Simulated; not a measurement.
**Swapping elements in the structure of AlGa₃N₄**

Theory: DFT PBEsol, scalar-relativistic, plane waves, PAW. (420 eV cutoff, 6×6×6 k-mesh, Gaussian smearing of 0.02 eV, no spin polarisation)

Reference structure (relaxed):

```cif
data_structure
_symmetry_space_group_name_H-M 'P-43m'
_symmetry_Int_Tables_number 215
_cell_length_a 4.4676
_cell_length_b 4.4676
_cell_length_c 4.4676
_cell_angle_alpha 90.000
_cell_angle_beta 90.000
_cell_angle_gamma 90.000
_cell_volume 89.17
loop_
_atom_site_label
_atom_site_type_symbol
_atom_site_symmetry_multiplicity
_atom_site_Wyckoff_symbol
_atom_site_fract_x
_atom_site_fract_y
_atom_site_fract_z
_atom_site_occupancy
Al1 Al 1 a 0.00000 0.00000 0.00000 1
Ga1 Ga 3 c 0.50000 0.50000 0.00000 1
N1 N 4 e 0.75503 0.75503 0.24497 1
```

Each substitution replaces an element on all its sites; cell and atoms are then relaxed within the symmetry of the start. The crystals needn't be the stable forms of their compositions. Lengths are those of the primitive cell. Mesh and smearing follow each crystal's size and gap, and all runs are without spin polarisation.

Spin-orbit coupling is left out, which matters for the bands and energies of heavy elements.

**Question.** Give the relaxed structure after Ga→Tl, N→P.

**Answer.**
```cif
data_structure
_symmetry_space_group_name_H-M 'P-43m'
_symmetry_Int_Tables_number 215
_cell_length_a 5.8633
_cell_length_b 5.8633
_cell_length_c 5.8633
_cell_angle_alpha 90.000
_cell_angle_beta 90.000
_cell_angle_gamma 90.000
_cell_volume 201.57
loop_
_atom_site_label
_atom_site_type_symbol
_atom_site_symmetry_multiplicity
_atom_site_Wyckoff_symbol
_atom_site_fract_x
_atom_site_fract_y
_atom_site_fract_z
_atom_site_occupancy
Al1 Al 1 a 0.00000 0.00000 0.00000 1
Tl1 Tl 3 c 0.50000 0.50000 0.00000 1
P1 P 4 e 0.76428 0.76428 0.23572 1
```
It takes space group P-43m (No. 215, cubic). Conventional cell: a = 5.863 Å, b = 5.863 Å, c = 5.863 Å, α = 90.00°, β = 90.00°, γ = 90.00°. Al (site symmetry -43m) is surrounded by 4 P at 2.39 Å. Tl (site symmetry -42m) has 4 P at 2.59 Å as nearest neighbours. P (site symmetry 3m) has 1 Al at 2.39 Å and 3 Tl at 2.59 Å as nearest neighbours.

**Question.** Give the relaxed structure after Ga→Sb.

**Answer.**
```cif
data_structure
_symmetry_space_group_name_H-M 'P-43m'
_symmetry_Int_Tables_number 215
_cell_length_a 5.0495
_cell_length_b 5.0495
_cell_length_c 5.0495
_cell_angle_alpha 90.000
_cell_angle_beta 90.000
_cell_angle_gamma 90.000
_cell_volume 128.75
loop_
_atom_site_label
_atom_site_type_symbol
_atom_site_symmetry_multiplicity
_atom_site_Wyckoff_symbol
_atom_site_fract_x
_atom_site_fract_y
_atom_site_fract_z
_atom_site_occupancy
Al1 Al 1 a 0.00000 0.00000 0.00000 1
Sb1 Sb 3 c 0.50000 0.50000 0.00000 1
N1 N 4 e 0.77812 0.77812 0.22188 1
```
The structure is cubic, space group P-43m (No. 215). Conventional cell: a = 5.050 Å, b = 5.050 Å, c = 5.050 Å, α = 90.00°, β = 90.00°, γ = 90.00°. Al (site symmetry -43m) has 4 N at 1.94 Å as nearest neighbours. Sb (site symmetry -42m) has 4 N at 2.28 Å as nearest neighbours. N (site symmetry 3m) has 1 Al at 1.94 Å as nearest neighbours.

Cost: 3 of the runs behind this (PBEsol cell relaxation; inputs of 8 atoms) took 13 to 34 s of wall time each, on 2 threads of Arm Neoverse V2. Launch command: `dft run input.yaml --threads 2 --pin off --max-ram 5120MiB --backend cpu --events-out ev --progress --plain --runs-dir out`. The hosts were shared, and the program was a development build.
